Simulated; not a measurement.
**SnP: energy and pressure over a range of volumes**

Aim: scale the cell of SnP up and down at fixed shape and fractional positions, and get the equilibrium volume and bulk modulus with LAPW, PAW and all-electron datasets made for the crystal.

Program: an electronic-structure code. Level of theory: DFT PBEsol, scalar-relativistic. These are calculated values, not measurements.

### Step 1. The system as given

It takes space group Fm-3m (No. 225, cubic). Conventional cell: a = 5.559 Å, b = 5.559 Å, c = 5.559 Å, α = 90.00°, β = 90.00°, γ = 90.00°. Sn (site symmetry m-3m) has 6 P at 2.78 Å as nearest neighbours. P (site symmetry m-3m) is surrounded by 6 Sn at 2.78 Å.

Structure file:

```cif
data_structure
_symmetry_space_group_name_H-M 'Fm-3m'
_symmetry_Int_Tables_number 225
_cell_length_a 5.5587
_cell_length_b 5.5587
_cell_length_c 5.5587
_cell_angle_alpha 90.000
_cell_angle_beta 90.000
_cell_angle_gamma 90.000
_cell_volume 171.76
loop_
_atom_site_label
_atom_site_type_symbol
_atom_site_symmetry_multiplicity
_atom_site_Wyckoff_symbol
_atom_site_fract_x
_atom_site_fract_y
_atom_site_fract_z
_atom_site_occupancy
Sn1 Sn 4 b 0.50000 0.00000 0.00000 1
P1 P 4 a 0.00000 0.00000 0.00000 1
```

The file gives the conventional cell by its symmetry; the runs use the cell typed in the input.

Structure from a Materials Project entry, not relaxed further.

Atoms are numbered in the order of the input: Sn1, P2.

### Step 2. Volume × 0.9405, LAPW

Contents of input.yaml:

```yaml
crystal:
  lattice:
    - [0.0, 2.7230819221, 2.7230819221]
    - [2.7230819221, 0.0, 2.7230819221]
    - [2.7230819221, 2.7230819221, 0.0]
  atoms:
    - { symbol: Sn, position: [0.5, 0.5, 0.5] }
    - { symbol: P, position: [0.0, 0.0, 0.0] }
kpoints:
  mp_grid: { grid: [10, 10, 10] }
scf:
  occupations: { method: fermi_dirac, width: 0.05 }
hamiltonian:
  xc: pbesol
  pseudopotentials: { kind: all_electron, lapw: { basis_error: 0.0005 } }
output:
  forces: true
  stress: true
  eigenvalues: true
```

Launch:

```bash
$ dft run input.yaml --threads 1 --pin off --max-ram 2048MiB --backend cpu --events-out ev --progress --plain --runs-dir out
```

Standard output, cut to the lines that bear on the results:

```text
LAPW: plane waves up to 7.600 Å⁻¹, error target 5.0e-4 eV per atom; small_component_spin mean_spin; P in spheres of 1.188 Å, 13 of its electrons in bands, Dirac shells []; Sn in spheres of 1.535 Å, 22 of its electrons in bands, Dirac shells []
[...]
Pseudopotentials: kind: all_electron
Pseudopotential: Sn, LAPW, valence charge 22, Koelling and Harmon's equation, gaussian nucleus
Pseudopotential: P, LAPW, valence charge 13, Koelling and Harmon's equation, gaussian nucleus
Functional definition: PBEsol
[...]
Crystal: 2 atoms, lattice volume = 40.384 Å³
Basis set: ecut = 220.07974469010185 eV, 307 PW (Γ), exchange–correlation at level 2
Bands: 22, of which v1, the nominal top of the filled ones, is band 18 counted from 1 (17 counted from 0)
Symmetry: 48 space group operations
Space group: Fm-3m (ITA 225), of the structure as read, at distance tolerance 3.4e-5 Å
k-points: 47 of 1000
[...]
SCF iter   1: F=—  HF=-177308.686598 eV  |F-HF|=—  |Δ(HF+E_count)|=         —  Δρ=2.73e-2  dr2=5.25e-1  ethr=1.50e-3  ⟨swp⟩=2.0  Hψ=6828  notcnv=0
[...]
the basis was enlarged: its passes take 53.3 KiB over the memory plan, 1 of 1 planned eigensolver slots
[...]
SCF iter   7: F=-177308.487024 eV  HF=-177308.487024 eV  |F-HF|=1.60e-9  |Δ(HF+E_count)|=   7.19e-9  Δρ=2.44e-6  dr2=1.63e-9  ethr=1.19e-9  ⟨swp⟩=2.5  Hψ=2990  notcnv=0
[...]
SCF converged after 7 iterations
Free energy (F): -177308.487024 eV
[...]
E sigma→0 (E₀):  -177308.483431 eV
Entropy (-TS):   -0.007186 eV (-3.593 meV/atom)
Fermi energy:    13.784743 eV
[...]
--- Forces (eV/Å), atoms counted from 1 ---
  atom   1  Sn     0.00000000    -0.00000000    -0.00000000
  atom   2  P     -0.00000000     0.00000000     0.00000000
[...]
--- Stress (GPa, compression-positive) ---
        3.566805      -0.000000       0.000000
       -0.000000       3.566805       0.000000
        0.000000       0.000000       3.566805
  P = ⅓ Tr σ = 3.5668 GPa (35.668 kbar)
--- Band table (eV; the first three rows and the last of 47) ---
  k-point 0: bands = ["-154.4526", "-115.7419", "-105.1965", "-105.1965", "-105.1965", "-71.5807", "-71.5807", "-71.5807", "-7.9483", "-7.9483", "-7.9355", "-7.9355", "-7.9355", "-0.1108", "12.2222", "12.2222", "12.2222", "12.2952", "19.2356", "19.2356", "19.2356", "19.8730"]
[...]
```

It took 7.8 s on 1 thread of AMD EPYC 7R43 (Zen 3), shared host; peak memory 0.36 GiB.

Read from it: pressure 3.57 GPa; no gap.

### Step 3. Volume × 0.9405, PAW

Edit input.yaml of step 2 so:

```diff
@@ -14,3 +14,3 @@
   xc: pbesol
-  pseudopotentials: { kind: all_electron, lapw: { basis_error: 0.0005 } }
+  pseudopotentials: { kind: paw }
 output:
@@ -19 +19,2 @@
   eigenvalues: true
+  efg: { contact_densities: true }
```

Launch:

```bash
$ dft run input.yaml --threads 1 --pin off --max-ram 2048MiB --backend cpu --events-out ev --progress --plain --runs-dir out
```

Standard output, cut to the lines that bear on the results:

```text
Sn: output.efg is read without spin–orbit coupling, which moves field gradients at and beside such atoms by some per cent and up to a factor of two; PAW files take it under magnetization.noncollinear and magnetization.spin_orbit
[...]
Pseudopotentials: kind: paw
Pseudopotential: Sn, paw, valence charge 14, recommended cutoff 420 eV (normal)
Pseudopotential: P, paw, valence charge 5, recommended cutoff 420 eV (normal)
Functional definition: PBEsol
[...]
Crystal: 2 atoms, lattice volume = 40.384 Å³
Basis set: ecut = 420 eV, 749 PW (Γ), exchange–correlation on 54×54×54 points (8 copies of the dense FFT grid, shifted against one another)
Bands: 14, of which v1, the nominal top of the filled ones, is band 10 counted from 1 (9 counted from 0)
Symmetry: 48 space group operations
Space group: Fm-3m (ITA 225), of the structure as read, at distance tolerance 3.4e-5 Å
k-points: 47 of 1000
[...]
--- Forces (eV/Å), atoms counted from 1 ---
  atom   1  Sn     0.00000000    -0.00000000    -0.00000000
  atom   2  P     -0.00000000     0.00000000     0.00000000
[...]
--- Stress (GPa, compression-positive) ---
        3.568858       0.000000      -0.000000
        0.000000       3.568858       0.000000
       -0.000000       0.000000       3.568858
  P = ⅓ Tr σ = 3.5689 GPa (35.689 kbar)
--- PAW observables at the nuclei: V_zz in 10²¹ V/m², potentials from the cell's mean, atoms counted from 1 ---
  atom   1  Sn V_zz =    -0.000000   η = 0.0000   by run symmetry: forbidden
            electrostatic potential = -8174.281657 V   contact ρ = 1234609.399464 e/Å³
  atom   2  P  V_zz =    -0.000000   η = 0.0000   by run symmetry: forbidden
            electrostatic potential = -1498.818435 V   contact ρ = 15967.509728 e/Å³
--- Band table (eV; the first three rows and the last of 47) ---
  k-point 0: bands = ["-10.4148", "-10.4148", "-10.4023", "-10.4023", "-10.4023", "-2.5801", "9.7536", "9.7536", "9.7536", "9.8270", "16.7655", "16.7655", "16.7655", "17.4028"]
[...]
```

Run time: 4 s. Hardware: 1 thread of AMD EPYC 7R43 (Zen 3), shared host; peak memory 0.39 GiB.

Read from it: pressure 3.57 GPa; no gap.

### Step 4. Volume × 0.9405, crystal datasets

Edit input.yaml of step 3 so:

```diff
@@ -14,3 +14,3 @@
   xc: pbesol
-  pseudopotentials: { kind: paw }
+  pseudopotentials: { kind: all_electron, datasets: crystal }
 output:
```

Launch:

```bash
$ dft run input.yaml --threads 1 --pin off --max-ram 2048MiB --backend cpu --events-out ev --progress --plain --runs-dir out
```

Standard output, cut to the lines that bear on the results:

```text
[...]
Sn: output.efg is read without spin–orbit coupling, which moves field gradients at and beside such atoms by some per cent and up to a factor of two; PAW files take it under magnetization.noncollinear and magnetization.spin_orbit
[...]
Pseudopotentials: kind: all_electron
Pseudopotential: Sn, paw, valence charge 14, recommended cutoff 260 eV (normal), Koelling and Harmon's equation, gaussian nucleus
Pseudopotential: P, paw, valence charge 5, recommended cutoff 260 eV (normal), Koelling and Harmon's equation, gaussian nucleus
Functional definition: PBEsol
[...]
Crystal: 2 atoms, lattice volume = 40.384 Å³
Basis set: ecut = 260 eV, 387 PW (Γ), exchange–correlation on 48×48×48 points (8 copies of the dense FFT grid, shifted against one another)
Bands: 14, of which v1, the nominal top of the filled ones, is band 10 counted from 1 (9 counted from 0)
Symmetry: 48 space group operations
[...]
--- Forces (eV/Å), atoms counted from 1 ---
  atom   1  Sn     0.00000000    -0.00000000    -0.00000000
  atom   2  P     -0.00000000     0.00000000     0.00000000
[...]
--- Stress (GPa, compression-positive) ---
        3.567862       0.000000       0.000000
        0.000000       3.567862       0.000000
        0.000000       0.000000       3.567862
  P = ⅓ Tr σ = 3.5679 GPa (35.679 kbar)
--- PAW observables at the nuclei: V_zz in 10²¹ V/m², potentials from the cell's mean, atoms counted from 1 ---
  atom   1  Sn V_zz =    -0.000000   η = 0.0000   by run symmetry: forbidden
            electrostatic potential = -8172.290670 V   contact ρ = 1234509.188778 e/Å³
  atom   2  P  V_zz =    +0.000000   η = 0.0000   by run symmetry: forbidden
            electrostatic potential = -1497.365549 V   contact ρ = 15980.347376 e/Å³
--- Band table (eV; the first three rows and the last of 47) ---
  k-point 0: bands = ["-7.9482", "-7.9482", "-7.9353", "-7.9353", "-7.9353", "-0.1108", "12.2222", "12.2222", "12.2222", "12.2953", "19.2356", "19.2356"]
[...]
```

It took 5.2 s on 1 thread of AMD EPYC 7R43 (Zen 3), shared host; peak memory 0.4 GiB.

This run gives: pressure 3.57 GPa; no gap.

### Step 5. Volume × 0.97, LAPW

Contents of input.yaml:

```yaml
crystal:
  lattice:
    - [0.0, 2.7512603232, 2.7512603232]
    - [2.7512603232, 0.0, 2.7512603232]
    - [2.7512603232, 2.7512603232, 0.0]
  atoms:
    - { symbol: Sn, position: [0.5, 0.5, 0.5] }
    - { symbol: P, position: [0.0, 0.0, 0.0] }
kpoints:
  mp_grid: { grid: [10, 10, 10] }
scf:
  occupations: { method: fermi_dirac, width: 0.05 }
hamiltonian:
  xc: pbesol
  pseudopotentials: { kind: all_electron, lapw: { basis_error: 0.0005 } }
output:
  forces: true
  stress: true
  eigenvalues: true
```

Launch:

```bash
$ dft run input.yaml --threads 1 --pin off --max-ram 2048MiB --backend cpu --events-out ev --progress --plain --runs-dir out
```

Standard output, cut to the lines that bear on the results:

```text
LAPW: plane waves up to 7.500 Å⁻¹, error target 5.0e-4 eV per atom; small_component_spin mean_spin; P in spheres of 1.200 Å, 13 of its electrons in bands, Dirac shells []; Sn in spheres of 1.551 Å, 22 of its electrons in bands, Dirac shells []
[...]
Pseudopotentials: kind: all_electron
Pseudopotential: Sn, LAPW, valence charge 22, Koelling and Harmon's equation, gaussian nucleus
Pseudopotential: P, LAPW, valence charge 13, Koelling and Harmon's equation, gaussian nucleus
Functional definition: PBEsol
[...]
Crystal: 2 atoms, lattice volume = 41.651 Å³
Basis set: ecut = 214.2875937377424 eV, 307 PW (Γ), exchange–correlation at level 2
Bands: 22, of which v1, the nominal top of the filled ones, is band 18 counted from 1 (17 counted from 0)
Symmetry: 48 space group operations
Space group: Fm-3m (ITA 225), of the structure as read, at distance tolerance 3.5e-5 Å
k-points: 47 of 1000
[...]
the basis was enlarged: its passes take 53.3 KiB over the memory plan, 1 of 1 planned eigensolver slots
[...]
SCF iter   6: F=-177308.503585 eV  HF=-177308.503585 eV  |F-HF|=3.28e-8  |Δ(HF+E_count)|=   5.05e-7  Δρ=1.16e-5  dr2=5.76e-8  ethr=9.47e-9  ⟨swp⟩=2.0  Hψ=2974  notcnv=0
[...]
SCF converged after 6 iterations
Free energy (F): -177308.503585 eV
[...]
E sigma→0 (E₀):  -177308.500310 eV
Entropy (-TS):   -0.006550 eV (-3.275 meV/atom)
Fermi energy:    13.192588 eV
[...]
--- Forces (eV/Å), atoms counted from 1 ---
  atom   1  Sn     0.00000000    -0.00000000    -0.00000000
  atom   2  P     -0.00000000     0.00000000     0.00000000
[...]
--- Stress (GPa, compression-positive) ---
        0.693186      -0.000000       0.000000
       -0.000000       0.693186       0.000000
        0.000000       0.000000       0.693186
  P = ⅓ Tr σ = 0.6932 GPa (6.932 kbar)
--- Band table (eV; the first three rows and the last of 47) ---
[... band rows left out ...]
[...]
```

Run time: 6.6 s. Hardware: 1 thread of AMD EPYC 7R43 (Zen 3), shared host; peak memory 0.36 GiB.

Read from it: pressure 0.69 GPa; no gap.

### Step 6. Volume × 0.97, PAW

Edit input.yaml of step 5 so:

```diff
@@ -14,3 +14,3 @@
   xc: pbesol
-  pseudopotentials: { kind: all_electron, lapw: { basis_error: 0.0005 } }
+  pseudopotentials: { kind: paw }
 output:
@@ -19 +19,6 @@
   eigenvalues: true
+  efg: { contact_densities: true }
+  write_density: true
+  write_potential: true
+  elf: true
+  volumetric_format: npy
```

Launch:

```bash
$ dft run input.yaml --threads 1 --pin off --max-ram 2048MiB --backend cpu --events-out ev --progress --plain --runs-dir out
```

Standard output, cut to the lines that bear on the results:

```text
Sn: output.efg is read without spin–orbit coupling, which moves field gradients at and beside such atoms by some per cent and up to a factor of two; PAW files take it under magnetization.noncollinear and magnetization.spin_orbit
[...]
Pseudopotentials: kind: paw
Pseudopotential: Sn, paw, valence charge 14, recommended cutoff 420 eV (normal)
Pseudopotential: P, paw, valence charge 5, recommended cutoff 420 eV (normal)
Functional definition: PBEsol
[...]
Crystal: 2 atoms, lattice volume = 41.651 Å³
Basis set: ecut = 420 eV, 869 PW (Γ), exchange–correlation on 54×54×54 points (8 copies of the dense FFT grid, shifted against one another)
Bands: 14, of which v1, the nominal top of the filled ones, is band 10 counted from 1 (9 counted from 0)
Symmetry: 48 space group operations
Space group: Fm-3m (ITA 225), of the structure as read, at distance tolerance 3.5e-5 Å
k-points: 47 of 1000
[...]
--- Forces (eV/Å), atoms counted from 1 ---
  atom   1  Sn     0.00000000     0.00000000     0.00000000
  atom   2  P     -0.00000000     0.00000000     0.00000000
[...]
--- Stress (GPa, compression-positive) ---
        0.693694      -0.000000      -0.000000
        0.000000       0.693694       0.000000
       -0.000000       0.000000       0.693694
  P = ⅓ Tr σ = 0.6937 GPa (6.937 kbar)
--- PAW observables at the nuclei: V_zz in 10²¹ V/m², potentials from the cell's mean, atoms counted from 1 ---
  atom   1  Sn V_zz =    -0.000000   η = 0.0000   by run symmetry: forbidden
            electrostatic potential = -8173.706041 V   contact ρ = 1234612.120146 e/Å³
  atom   2  P  V_zz =    +0.000000   η = 0.0000   by run symmetry: forbidden
            electrostatic potential = -1498.232770 V   contact ρ = 15967.871065 e/Å³
--- Band table (eV; the first three rows and the last of 47) ---
  k-point 0: bands = ["-10.8766", "-10.8766", "-10.8661", "-10.8661", "-10.8661", "-2.7975", "9.0826", "9.3145", "9.3145", "9.3145", "16.3082", "16.3082", "16.3082", "16.7501"]
[...]
```

It took 3.5 s on 1 thread of AMD EPYC 7R43 (Zen 3), shared host; peak memory 0.44 GiB.

In short: pressure 0.69 GPa; no gap.

### Step 7. Volume × 1.03, LAPW

Contents of input.yaml:

```yaml
crystal:
  lattice:
    - [0.0, 2.8068563187, 2.8068563187]
    - [2.8068563187, 0.0, 2.8068563187]
    - [2.8068563187, 2.8068563187, 0.0]
  atoms:
    - { symbol: Sn, position: [0.5, 0.5, 0.5] }
    - { symbol: P, position: [0.0, 0.0, 0.0] }
kpoints:
  mp_grid: { grid: [10, 10, 10] }
scf:
  occupations: { method: fermi_dirac, width: 0.05 }
hamiltonian:
  xc: pbesol
  pseudopotentials: { kind: all_electron, lapw: { basis_error: 0.0005 } }
output:
  forces: true
  stress: true
  eigenvalues: true
```

Launch:

```bash
$ dft run input.yaml --threads 1 --pin off --max-ram 2048MiB --backend cpu --events-out ev --progress --plain --runs-dir out
```

Standard output, cut to the lines that bear on the results:

```text
LAPW: plane waves up to 7.311 Å⁻¹, error target 5.0e-4 eV per atom; small_component_spin mean_spin; P in spheres of 1.224 Å, 13 of its electrons in bands, Dirac shells []; Sn in spheres of 1.583 Å, 22 of its electrons in bands, Dirac shells []
[...]
Pseudopotentials: kind: all_electron
Pseudopotential: Sn, LAPW, valence charge 22, Koelling and Harmon's equation, gaussian nucleus
Pseudopotential: P, LAPW, valence charge 13, Koelling and Harmon's equation, gaussian nucleus
Functional definition: PBEsol
[...]
Crystal: 2 atoms, lattice volume = 44.227 Å³
Basis set: ecut = 203.64763575293316 eV, 283 PW (Γ), exchange–correlation at level 2
Bands: 22, of which v1, the nominal top of the filled ones, is band 18 counted from 1 (17 counted from 0)
Symmetry: 48 space group operations
Space group: Fm-3m (ITA 225), of the structure as read, at distance tolerance 3.5e-5 Å
k-points: 47 of 1000
[...]
the basis was enlarged: its passes take 53.3 KiB over the memory plan, 1 of 1 planned eigensolver slots
[...]
SCF iter   7: F=-177308.475712 eV  HF=-177308.475712 eV  |F-HF|=1.75e-9  |Δ(HF+E_count)|=   2.88e-8  Δρ=2.43e-6  dr2=1.92e-9  ethr=1.62e-9  ⟨swp⟩=2.1  Hψ=3051  notcnv=0
[...]
SCF converged after 7 iterations
Free energy (F): -177308.475712 eV
[...]
E sigma→0 (E₀):  -177308.472575 eV
Entropy (-TS):   -0.006274 eV (-3.137 meV/atom)
Fermi energy:    12.090362 eV
[...]
--- Forces (eV/Å), atoms counted from 1 ---
  atom   1  Sn     0.00000000    -0.00000000     0.00000000
  atom   2  P     -0.00000000     0.00000000     0.00000000
[...]
--- Stress (GPa, compression-positive) ---
       -3.890086      -0.000000       0.000000
       -0.000000      -3.890086       0.000000
        0.000000       0.000000      -3.890086
  P = ⅓ Tr σ = -3.8901 GPa (-38.901 kbar)
--- Band table (eV; the first three rows and the last of 47) ---
[... band rows left out ...]
[...]
```

It took 9.7 s on 1 thread of AMD EPYC 7R43 (Zen 3), shared host; peak memory 0.35 GiB.

Result: pressure -3.89 GPa; no gap.

### Step 8. Volume × 1.03, PAW

Edit input.yaml of step 7 so:

```diff
@@ -14,3 +14,3 @@
   xc: pbesol
-  pseudopotentials: { kind: all_electron, lapw: { basis_error: 0.0005 } }
+  pseudopotentials: { kind: paw }
 output:
@@ -19 +19,2 @@
   eigenvalues: true
+  efg: { contact_densities: true }
```

Launch:

```bash
$ dft run input.yaml --threads 1 --pin off --max-ram 2048MiB --backend cpu --events-out ev --progress --plain --runs-dir out
```

Standard output, cut to the lines that bear on the results:

```text
Sn: output.efg is read without spin–orbit coupling, which moves field gradients at and beside such atoms by some per cent and up to a factor of two; PAW files take it under magnetization.noncollinear and magnetization.spin_orbit
[...]
Pseudopotentials: kind: paw
Pseudopotential: Sn, paw, valence charge 14, recommended cutoff 420 eV (normal)
Pseudopotential: P, paw, valence charge 5, recommended cutoff 420 eV (normal)
Functional definition: PBEsol
[...]
Crystal: 2 atoms, lattice volume = 44.227 Å³
Basis set: ecut = 420 eV, 869 PW (Γ), exchange–correlation on 54×54×54 points (8 copies of the dense FFT grid, shifted against one another)
Bands: 14, of which v1, the nominal top of the filled ones, is band 10 counted from 1 (9 counted from 0)
Symmetry: 48 space group operations
Space group: Fm-3m (ITA 225), of the structure as read, at distance tolerance 3.5e-5 Å
k-points: 47 of 1000
[...]
--- Forces (eV/Å), atoms counted from 1 ---
  atom   1  Sn     0.00000000     0.00000000    -0.00000000
  atom   2  P     -0.00000000    -0.00000000    -0.00000000
[...]
--- Stress (GPa, compression-positive) ---
       -3.893897       0.000000       0.000000
        0.000000      -3.893897      -0.000000
        0.000000      -0.000000      -3.893897
  P = ⅓ Tr σ = -3.8939 GPa (-38.939 kbar)
--- PAW observables at the nuclei: V_zz in 10²¹ V/m², potentials from the cell's mean, atoms counted from 1 ---
  atom   1  Sn V_zz =    +0.000000   η = 0.0000   by run symmetry: forbidden
            electrostatic potential = -8172.632160 V   contact ρ = 1234617.521519 e/Å³
  atom   2  P  V_zz =    +0.000000   η = 0.0000   by run symmetry: forbidden
            electrostatic potential = -1497.137079 V   contact ρ = 15968.515528 e/Å³
--- Band table (eV; the first three rows and the last of 47) ---
  k-point 0: bands = ["-11.7447", "-11.7447", "-11.7377", "-11.7377", "-11.7377", "-3.2056", "7.7033", "8.4983", "8.4983", "8.4983", "15.4555", "15.4555", "15.4555", "15.5312"]
[...]
```

It took 2.8 s on 1 thread of AMD EPYC 7R43 (Zen 3), shared host; peak memory 0.43 GiB.

This run gives: pressure -3.89 GPa; no gap.

(Part 1 of 2 ends here.)
